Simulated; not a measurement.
# Does relaxation matter for the field gradients of Na3Ca3AlAs4?

Start: an entry of the Crystallography Open Database (COD), atoms as given.

```cif
data_Na3Ca3AlAs4
_symmetry_space_group_name_H-M 'P6_3mc'
_symmetry_Int_Tables_number 186
_cell_length_a 9.3990
_cell_length_b 9.3990
_cell_length_c 7.2100
_cell_angle_alpha 90.000
_cell_angle_beta 90.000
_cell_angle_gamma 120.000
loop_
_atom_site_label
_atom_site_type_symbol
_atom_site_symmetry_multiplicity
_atom_site_Wyckoff_symbol
_atom_site_fract_x
_atom_site_fract_y
_atom_site_fract_z
Na Na 6 c 0.1363 0.8637 0.1727
Ca Ca 6 c 0.5247 0.4753 0.0000
Al Al 2 b 0.3333 0.6667 0.8787
As15 As 6 c 0.1903 0.8097 0.7728
As21 As 2 b 0.3333 0.6667 0.2255
```

One atom of each set is listed.

Method: Kohn–Sham DFT, PBE, plane waves and PAW, scalar-relativistic, 420 eV cutoff, Γ-centred 4×4×4 k-points, Fermi–Dirac smearing 0.02 eV.

The largest force at the start is 0.20 eV/Å. Relaxing the ions at fixed cell moves them by 0.019 Å at most (atom 21, As) and 0.012 Å rms. End positions:

Na (0.1369, 0.8631, 0.1724)
Ca (0.5252, 0.4748, 0.0005)
Al (0.3333, 0.6667, 0.8781)
As15 (0.1896, 0.8104, 0.7719)
As21 (0.3333, 0.6667, 0.2282)

```json
{"site": "Na", "moved (Å)": "0.010", "first shell before": "4 As at 2.86–3.23 Å", "first shell after": "4 As at 2.85–3.22 Å", "V_zz before (10²¹ V/m²)": "-1.07", "η before": "0.99"}
{"site": "Ca", "moved (Å)": "0.009", "first shell before": "6 As at 3.04–3.51 Å; also 2 Al at 3.24–3.58 Å, 2 Na at 3.40 Å, 2 Ca at 3.69 Å", "first shell after": "6 As at 3.03–3.53 Å; also 2 Al at 3.25–3.57 Å, 2 Na at 3.39 Å, 2 Ca at 3.70 Å", "V_zz before (10²¹ V/m²)": "-1.10", "η before": "0.64"}
{"site": "Al", "moved (Å)": "0.004", "first shell before": "4 As at 2.45–2.50 Å", "first shell after": "4 As at 2.46–2.52 Å", "V_zz before (10²¹ V/m²)": "0.86", "η before": "0.00"}
{"site": "As15", "moved (Å)": "0.013", "first shell before": "1 Al at 2.45 Å; also 3 Na at 2.86–3.01 Å, 2 Ca at 3.04 Å", "first shell after": "1 Al at 2.46 Å; also 3 Na at 2.85–3.01 Å, 2 Ca at 3.04 Å", "V_zz before (10²¹ V/m²)": "4.89", "η before": "0.54"}
{"site": "As21", "moved (Å)": "0.019", "first shell before": "1 Al at 2.50 Å; also 3 Ca at 3.04 Å", "first shell after": "1 Al at 2.52 Å; also 3 Ca at 3.03 Å", "V_zz before (10²¹ V/m²)": "1.39", "η before": "0.00"}
```

(1) How do the gradients change?

Answers

(1) 

```csv
site,V_zz after,η after,change of V_zz
Na,-1.07,0.98,0.00
Ca,-1.06,0.64,+0.04
Al,0.94,0.00,+0.08
As15,5.30,0.51,+0.41
As21,1.98,0.00,+0.59
```

The largest change of V_zz is on As21, from 1.39 to 1.98. In per cent, |V_zz| changes by -1 on Na, -4 on Ca, +10 on Al, +8 to +42 on As (all sites that start above 0.5).

With a gap of 1.0 eV on this mesh, small gradients can still move by 0.1 × 10²¹ V/m² or more as the k-mesh gets denser.

Run times: of two timed runs behind this (inputs of 22 atoms), the shorter took 2.5 min of wall time and the longer 4.7 min, on one thread of Intel Xeon Platinum 8259CL (Skylake/Cascade Lake). Launch command: `dft run input.yaml --threads 1 --pin off --max-ram 3072MiB --backend cpu --events-out ev --progress --plain --runs-dir out`. The hosts were shared, so the times are rough. The program was a development build.
